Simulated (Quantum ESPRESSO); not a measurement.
# TiSeS in Quantum ESPRESSO: a series of runs

Aim: see how the results for TiSeS move with the level of theory and the settings. Levels: revPBE, AM05, WC, BLYP. Tasks: work function.

All numbers are computed with Quantum ESPRESSO 7.5; they aren't measurements. Logs are shortened: lines on timing, memory, paths and dates and some standing lists are left out, and cuts for length are marked.

## 1. The slab as given

The cell holds a slab with vacuum, 6 atoms: a = 3.488 Å, b = 3.488 Å, c = 24.102 Å, α = 90.00°, β = 90.00°, γ = 120.00°.

## 2. Work function, revPBE

pw.in

```
&CONTROL
  calculation = 'scf'
  prefix = 'pwscf'
  outdir = './tmp'
  pseudo_dir = './pseudo'
  tprnfor = .true.
  disk_io = 'low'
  tefield = .true.
  dipfield = .true.
/
&SYSTEM
  ibrav = 0
  celldm(1) = 8
  nat = 6
  ntyp = 3
  ecutwfc = 70
  nbnd = 33
  input_dft = 'revpbe'
  occupations = 'smearing'
  smearing = 'fd'
  degauss = 0.00367493
  edir = 3
  emaxpos = 0.9792
  eopreg = 0.0415
  eamp = 0
/
&ELECTRONS
  conv_thr = 6d-09
  electron_maxstep = 150
  mixing_beta = 0.3
  mixing_mode = 'local-TF'
/
ATOMIC_SPECIES
S     32.0600 S_ONCV_PBE-1.2.upf
Ti    47.8670 Ti_ONCV_PBE-1.2.upf
Se    78.9710 Se_ONCV_PBE-1.2.upf
CELL_PARAMETERS alat
  0.8239838915047   0.0000000000000   0.0000000000000
 -0.4119919457680   0.7135909823476   0.0000000000000
  0.0000000000000   0.0000000000000   5.6933203013439
ATOMIC_POSITIONS crystal
S      0.0000000000    0.0000000000    0.3111748765
Ti     0.3333333300    0.6666666600    0.3663613923
Se     0.6666666700    0.3333333400    0.4323384535
S      0.0000000000    0.0000000000    0.5676615465
Ti     0.3333333300    0.6666666600    0.6228480622
Se     0.6666666700    0.3333333400    0.6888251235
K_POINTS automatic
9 9 1 0 0 0
```

pp_density.in

```
&INPUTPP
  prefix = 'pwscf'
  outdir = './tmp'
  filplot = 'density.dat'
  plot_num = 0
/
&PLOT
  nfile = 1
  filepp(1) = 'density.dat'
  iflag = 3
  output_format = 6
  fileout = 'density.cube'
/
```

pp_potential.in

```
&INPUTPP
  prefix = 'pwscf'
  outdir = './tmp'
  filplot = 'potential.dat'
  plot_num = 11
/
&PLOT
  nfile = 1
  filepp(1) = 'potential.dat'
  iflag = 3
  output_format = 6
  fileout = 'potential.cube'
/
```

pp_elf.in

```
&INPUTPP
  prefix = 'pwscf'
  outdir = './tmp'
  filplot = 'elf.dat'
  plot_num = 8
/
&PLOT
  nfile = 1
  filepp(1) = 'elf.dat'
  iflag = 3
  output_format = 6
  fileout = 'elf.cube'
/
```

Potentials or basis: SG15 PBE 1.2.

Command:

```
$ OMP_NUM_THREADS=1 mpirun -n 2 pw.x -nk 2 -in pw.in > pw.out
$ OMP_NUM_THREADS=1 mpirun -n 1 pp.x -in pp_density.in > pp_density.out
$ OMP_NUM_THREADS=1 mpirun -n 1 pp.x -in pp_potential.in > pp_potential.out
$ OMP_NUM_THREADS=1 mpirun -n 1 pp.x -in pp_elf.in > pp_elf.out
```

pw.out:

```text
This program is part of the open-source Quantum ESPRESSO suite
     for quantum simulation of materials; please cite
         "P. Giannozzi et al., J. Phys.:Condens. Matter 21 395502 (2009);
         "P. Giannozzi et al., J. Phys.:Condens. Matter 29 465901 (2017);
         "P. Giannozzi et al., J. Chem. Phys. 152 154105 (2020);
     in publications or presentations arising from this work. More details at

     Presently no symmetry can be used with electric field

     IMPORTANT: XC functional enforced from input :
     Exchange-correlation= REVPBE
                           (   1   4   4   4   0   0   0)
     Any further DFT definition will be discarded
     Please, verify this is what you really want

     K-points division:     npool     =       2
     Subspace diagonalization in iterative solution of the eigenvalue problem:
     a serial algorithm will be used

     G-vector sticks info
     --------------------
     sticks:   dense  smooth     PW     G-vecs:    dense   smooth      PW
     Sum         847     847    253               135933   135933   22705

     Using Slab Decomposition

     bravais-lattice index     =            0
     lattice parameter (alat)  =       8.0000  a.u.
     unit-cell volume          =    1713.9717 (a.u.)^3
     number of atoms/cell      =            6
     number of atomic types    =            3
     number of electrons       =        48.00
     number of Kohn-Sham states=           33
     kinetic-energy cutoff     =      70.0000  Ry
     charge density cutoff     =     280.0000  Ry
     scf convergence threshold =      6.0E-09
     mixing beta               =       0.3000
     number of iterations used =            8  local-TF  mixing
     Exchange-correlation= REVPBE
                           (   1   4   4   4   0   0   0)

     celldm(1)=   8.000000  celldm(2)=   0.000000  celldm(3)=   0.000000
     celldm(4)=   0.000000  celldm(5)=   0.000000  celldm(6)=   0.000000

     crystal axes: (cart. coord. in units of alat)
               a(1) = (   0.823984   0.000000   0.000000 )
               a(2) = (  -0.411992   0.713591   0.000000 )
               a(3) = (   0.000000   0.000000   5.693320 )

     reciprocal axes: (cart. coord. in units 2 pi/alat)
               b(1) = (  1.213616  0.700682 -0.000000 )
               b(2) = (  0.000000  1.401363  0.000000 )
               b(3) = (  0.000000 -0.000000  0.175644 )

     PseudoPot. # 1 for S  read from file:
     S_ONCV_PBE-1.2.upf
     Pseudo is Norm-conserving, Zval =  6.0
     Generated using ONCVPSP code by D. R. Hamann
     Using radial grid of  602 points,  4 beta functions with:
                l(1) =   0
                l(2) =   0
                l(3) =   1
                l(4) =   1

     PseudoPot. # 2 for Ti read from file:
     Ti_ONCV_PBE-1.2.upf
     Pseudo is Norm-conserving, Zval = 12.0
     Generated using ONCVPSP code by D. R. Hamann
     Using radial grid of  602 points,  6 beta functions with:
                l(1) =   0
                l(2) =   0
                l(3) =   1
                l(4) =   1
                l(5) =   2
                l(6) =   2

     PseudoPot. # 3 for Se read from file:
     Se_ONCV_PBE-1.2.upf
     Pseudo is Norm-conserving, Zval =  6.0
     Generated using ONCVPSP code by D. R. Hamann
     Using radial grid of  602 points,  6 beta functions with:
                l(1) =   0
                l(2) =   0
                l(3) =   1
                l(4) =   1
                l(5) =   2
                l(6) =   2

     atomic species   valence    mass     pseudopotential
     S                 6.00    32.06000     S ( 1.00)
     Ti               12.00    47.86700     Ti( 1.00)
     Se                6.00    78.97100     Se( 1.00)

     No symmetry found

   Cartesian axes

     site n.     atom                  positions (alat units)
         1        S      tau(   1) = (   0.0000000   0.0000000   1.7716182  )
         2        Ti     tau(   2) = (  -0.0000000   0.4757273   2.0858128  )
         3        Se     tau(   3) = (   0.4119919   0.2378637   2.4614413  )
         4        S      tau(   4) = (   0.0000000   0.0000000   3.2318790  )
         5        Ti     tau(   5) = (  -0.0000000   0.4757273   3.5460735  )
         6        Se     tau(   6) = (   0.4119919   0.2378637   3.9217021  )

     number of k points=    41  Fermi-Dirac smearing, width (Ry)=  0.0037
                       cart. coord. in units 2pi/alat
        k(    1) = (   0.0000000   0.0000000   0.0000000), wk =   0.0246914
        k(    2) = (   0.0000000   0.1557070   0.0000000), wk =   0.0493827
        k(    3) = (   0.0000000   0.3114140   0.0000000), wk =   0.0493827
        k(    4) = (   0.0000000   0.4671210   0.0000000), wk =   0.0493827
        k(    5) = (   0.0000000   0.6228280   0.0000000), wk =   0.0493827
        k(    6) = (   0.1348462   0.0778535   0.0000000), wk =   0.0493827
[... 33 lines left out ...]
        k(   40) = (   0.5393849   0.0000000   0.0000000), wk =   0.0493827
        k(   41) = (   0.5393849   0.1557070   0.0000000), wk =   0.0493827

     Dense  grid:   135933 G-vectors     FFT dimensions: (  36,  36, 243)

     Initial potential from superposition of free atoms

     starting charge      47.7240, renormalised to      48.0000

     negative rho (up, down):  4.211E-04 0.000E+00

     Adding external electric field

     Computed dipole along edir(3) :
        Dipole                0.0221 Ry au,          0.0561 Debye
        Dipole field          0.0002 Ry au,

        Potential amp.       -0.0141 Ry
        Total length         43.6564 bohr

     Starting wfcs are random

     Self-consistent Calculation

     iteration #  1     ecut=    70.00 Ry     beta= 0.30
     Davidson diagonalization with overlap
     ethr =  1.00E-02,  avg # of iterations = 15.2

     negative rho (up, down):  3.848E-05 0.000E+00

     Adding external electric field

     Computed dipole along edir(3) :
        Dipole                0.0210 Ry au,          0.0535 Debye
        Dipole field          0.0002 Ry au,

        Potential amp.       -0.0135 Ry
        Total length         43.6564 bohr

     total energy              =    -310.04066719 Ry
     estimated scf accuracy    <       0.93610735 Ry

     iteration #  2     ecut=    70.00 Ry     beta= 0.30
     Davidson diagonalization with overlap
     ethr =  1.95E-03,  avg # of iterations =  4.2

     negative rho (up, down):  3.367E-06 0.000E+00

     Adding external electric field

     Computed dipole along edir(3) :
        Dipole                0.0200 Ry au,          0.0508 Debye
        Dipole field          0.0001 Ry au,

        Potential amp.       -0.0128 Ry
        Total length         43.6564 bohr

     total energy              =    -310.09788537 Ry
     estimated scf accuracy    <       0.22353085 Ry

     iteration #  3     ecut=    70.00 Ry     beta= 0.30
     Davidson diagonalization with overlap
     ethr =  4.66E-04,  avg # of iterations =  4.8

     negative rho (up, down):  2.864E-08 0.000E+00

     Adding external electric field

     Computed dipole along edir(3) :
        Dipole                0.0200 Ry au,          0.0508 Debye
        Dipole field          0.0001 Ry au,
[... 276 lines left out ...]
     total energy              =    -310.14874788 Ry
     estimated scf accuracy    <       0.00000011 Ry

     iteration # 20     ecut=    70.00 Ry     beta= 0.30
     Davidson diagonalization with overlap
     ethr =  2.19E-10,  avg # of iterations =  2.0

     Adding external electric field

     Computed dipole along edir(3) :
        Dipole                0.0118 Ry au,          0.0301 Debye
        Dipole field          0.0001 Ry au,

        Potential amp.       -0.0076 Ry
        Total length         43.6564 bohr

     total energy              =    -310.14874791 Ry
     estimated scf accuracy    <       0.00000001 Ry

     iteration # 21     ecut=    70.00 Ry     beta= 0.30
     Davidson diagonalization with overlap
     ethr =  2.41E-11,  avg # of iterations =  5.8

     Adding external electric field

     Computed dipole along edir(3) :
        Dipole                0.0118 Ry au,          0.0299 Debye
        Dipole field          0.0001 Ry au,

        Potential amp.       -0.0075 Ry
        Total length         43.6564 bohr

     End of self-consistent calculation

          k = 0.0000 0.0000 0.0000 ( 16975 PWs)   bands (ev):

   -56.7202 -56.7151 -32.9364 -32.9283 -32.9157 -32.9157 -32.9134 -32.9134
   -12.7018 -12.6066 -11.6133 -11.4733  -3.8041  -3.3087  -1.7376  -1.7376
    -1.7184  -1.7184  -0.7716   0.0689   1.2730   1.2730   1.3167   1.3167
     1.4621   1.4621   1.4657   1.4657   2.0412   2.2592   4.5519   4.5520
     4.6284

          k = 0.0000 0.1557 0.0000 ( 16933 PWs)   bands (ev):

   -56.7191 -56.7141 -32.9341 -32.9276 -32.9265 -32.9248 -32.9184 -32.9161
   -12.5681 -12.4743 -11.5608 -11.4285  -3.6479  -3.1689  -2.1720  -2.0534
    -1.7028  -1.6805  -0.4213   0.0967   0.1827   0.3129   0.6504   0.6908
     1.6337   1.6442   2.0373   2.0526   2.3134   2.5535   4.0757   4.1101
     4.4236

          k = 0.0000 0.3114 0.0000 ( 16927 PWs)   bands (ev):

   -56.7165 -56.7114 -32.9580 -32.9557 -32.9278 -32.9253 -32.9230 -32.9197
   -12.2013 -12.1128 -11.4227 -11.3130  -3.2537  -2.8814  -2.7480  -2.5644
    -1.6466  -1.6167  -1.4316  -1.3364  -0.1468   0.1054   0.1535   0.2250
     1.4547   1.4967   2.4053   2.4330   2.5159   2.7268   3.6834   3.9335
     4.2840

          k = 0.0000 0.4671 0.0000 ( 16953 PWs)   bands (ev):

   -56.7135 -56.7084 -32.9922 -32.9899 -32.9331 -32.9308 -32.9208 -32.9126
   -11.7167 -11.6413 -11.2536 -11.1786  -3.4561  -3.3340  -2.8930  -2.7241
    -2.3123  -1.9249  -1.6614  -1.6238  -0.5874  -0.2730  -0.1646  -0.1074
     1.2272   1.3091   2.4491   2.4721   2.6479   2.7794   4.0474   4.3321
     4.3850

          k = 0.0000 0.6228 0.0000 ( 16968 PWs)   bands (ev):

   -56.7116 -56.7065 -33.0143 -33.0121 -32.9382 -32.9359 -32.9162 -32.9080
   -11.3432 -11.2894 -11.1266 -11.0903  -4.0662  -4.0214  -3.1559  -2.9454
    -1.9121  -1.7310  -1.7223  -1.6803  -1.0465  -0.6640  -0.2293  -0.1592
     1.1094   1.1956   2.4059   2.4111   2.7283   2.7629   4.4125   4.5407
     4.5428

          k = 0.1348 0.0779 0.0000 ( 16933 PWs)   bands (ev):

   -56.7191 -56.7141 -32.9341 -32.9276 -32.9265 -32.9248 -32.9184 -32.9161
   -12.5681 -12.4743 -11.5608 -11.4285  -3.6479  -3.1689  -2.1720  -2.0534
    -1.7028  -1.6805  -0.4213   0.0967   0.1827   0.3129   0.6504   0.6908
     1.6337   1.6442   2.0373   2.0526   2.3134   2.5535   4.0757   4.1101
     4.4236
[... 251 lines left out ...]
   -56.7116 -56.7065 -33.0143 -33.0121 -32.9382 -32.9359 -32.9162 -32.9080
   -11.3432 -11.2894 -11.1266 -11.0903  -4.0662  -4.0214  -3.1559  -2.9454
    -1.9121  -1.7310  -1.7223  -1.6803  -1.0465  -0.6640  -0.2293  -0.1592
     1.1094   1.1956   2.4059   2.4111   2.7283   2.7629   4.4125   4.5407
     4.5428

          k = 0.5394-0.1557 0.0000 ( 16952 PWs)   bands (ev):

   -56.7120 -56.7070 -33.0032 -33.0010 -32.9430 -32.9407 -32.9173 -32.9091
   -11.4431 -11.3803 -11.1593 -11.1098  -3.6902  -3.6215  -3.0800  -2.8908
    -2.0622  -1.8221  -1.8088  -1.7202  -0.8827  -0.7448  -0.7070  -0.5446
     1.5074   1.6097   2.4027   2.4465   2.6668   2.7251   3.9530   4.0693
     4.5234

          k = 0.5394 0.0000 0.0000 ( 16935 PWs)   bands (ev):

   -56.7122 -56.7071 -32.9937 -32.9915 -32.9501 -32.9477 -32.9177 -32.9096
   -11.4852 -11.4187 -11.1718 -11.1171  -3.3219  -3.2039  -3.0550  -2.9072
    -2.1100  -1.9900  -1.9284  -1.7512  -1.2655  -1.2360  -0.5610  -0.5133
     1.8472   1.8784   2.3307   2.4921   2.6293   2.6306   3.6232   3.7433
     4.4873

          k = 0.5394 0.1557 0.0000 ( 16952 PWs)   bands (ev):

   -56.7120 -56.7070 -33.0032 -33.0010 -32.9430 -32.9407 -32.9173 -32.9091
   -11.4431 -11.3803 -11.1593 -11.1098  -3.6902  -3.6215  -3.0800  -2.8908
    -2.0622  -1.8221  -1.8088  -1.7202  -0.8827  -0.7448  -0.7070  -0.5446
     1.5074   1.6097   2.4027   2.4465   2.6668   2.7251   3.9530   4.0693
     4.5234

     the Fermi energy is     1.0978 ev

!    total energy              =    -310.14874789 Ry
     estimated scf accuracy    <          4.0E-09 Ry
     smearing contrib. (-TS)   =      -0.00080972 Ry
     internal energy E=F+TS    =    -310.14793817 Ry

     The total energy is F=E-TS. E is the sum of the following terms:
     one-electron contribution =   -1788.44440251 Ry
     hartree contribution      =     896.30611751 Ry
     xc contribution           =     -46.06262676 Ry
     ewald contribution        =     628.05297257 Ry
     electric field correction =       0.00000102 Ry

     convergence has been achieved in  21 iterations

     Forces acting on atoms (cartesian axes, Ry/au):

     atom    1 type  1   force =     0.00000004    0.00000007   -0.01027253
     atom    2 type  2   force =    -0.00000022    0.00000002   -0.00568377
     atom    3 type  3   force =     0.00000013   -0.00000002    0.01126034
     atom    4 type  1   force =     0.00000017   -0.00000008   -0.00611186
     atom    5 type  2   force =    -0.00000019   -0.00000000   -0.00602734
     atom    6 type  3   force =     0.00000006    0.00000001    0.01683516

     Total force =     0.024935     Total SCF correction =     0.000099

=------------------------------------------------------------------------------=
   JOB DONE.
=------------------------------------------------------------------------------=
```

It took 6.1 min on 2 MPI ranks of Arm Neoverse V2, shared host; peak memory 0.78 GiB.

Results:

* Free energy: -4219.7887 eV
* Largest force: 0.433 eV/Å
* Band gap on the k mesh: none (metal or under the smearing width)
* Dipole across the slab: 0.03 D
* Work function of the upper face: 5.32 eV
* Work function of the lower face: 5.43 eV

Forces in eV/Å, atoms in the order of the input:
```
S    0.000  0.000 -0.264
Ti   0.000  0.000 -0.146
Se   0.000  0.000  0.290
S    0.000  0.000 -0.157
Ti   0.000  0.000 -0.155
Se   0.000  0.000  0.433
```

Caveat: the potentials were made for another functional, which shifts forces and pressure.

[end of part 1 of 3]
